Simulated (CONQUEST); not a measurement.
KNbO3: single point with PBE

Crystal: KNbO3.

```xyz
5
Lattice="4.0292 0.0000 0.0000 0.0000 4.0292 0.0000 0.0000 0.0000 4.0292" Properties=species:S:1:pos:R:3 pbc="T T T"
Nb    2.0648    1.9812    2.0210
K     4.0073    0.0295    4.0071
O     0.0045    2.0115    1.9960
O     2.0426    0.0001    2.0736
O     2.0279    2.0221    0.0004
```

The cell comes from a database or a generator and needn't be the stable form of this composition.

The cell isn't the ideal one: atoms moved at random, drawn with an rms of 0.05 Å.

```yaml
Program: CONQUEST 1.3
Task: single point
Functional: PBE
Potentials_or_basis: PseudoDojo NC PBE, DZP, multi-site functions of range 10 bohr, grid cutoff 150 Ha
k_mesh: 7 × 7 × 7
Occupations: fermi-dirac, width 0.05 eV
Spin: no spin polarisation
```

* Pressure: 3.5 GPa
* Largest force: 0.326 eV/Å
* Band gap on the k mesh: 1.39 eV, indirect (least direct gap 1.93 eV)
* Mulliken charges: Nb +2.26; K +1.11; O -1.12, -1.13 e

Forces on the atoms (eV/Å):
```
Nb   0.008 -0.014 -0.061
K    0.227 -0.192  0.129
O    0.018  0.053  0.020
O   -0.166  0.141 -0.243
O   -0.098  0.014  0.170
```

Stress tensor (GPa, compression positive):
```
 3.53 -0.11  0.12
-0.11  3.44  0.00
 0.12  0.00  3.40
```

Run time: 5.1 min on 1 thread of Intel(R) Xeon(R) Platinum 8488C (Sapphire Rapids), with other jobs on the host, peak memory 1.7 GiB.

Caveat: Mulliken charges move with the basis; multi-site functions contract the basis, which raises the energy a little and makes forces and stress less exact; an odd mesh through Γ misses points on the zone boundary, where band edges often lie; the basis of atomic orbitals isn't converged, which shifts pressures, moduli and gaps.
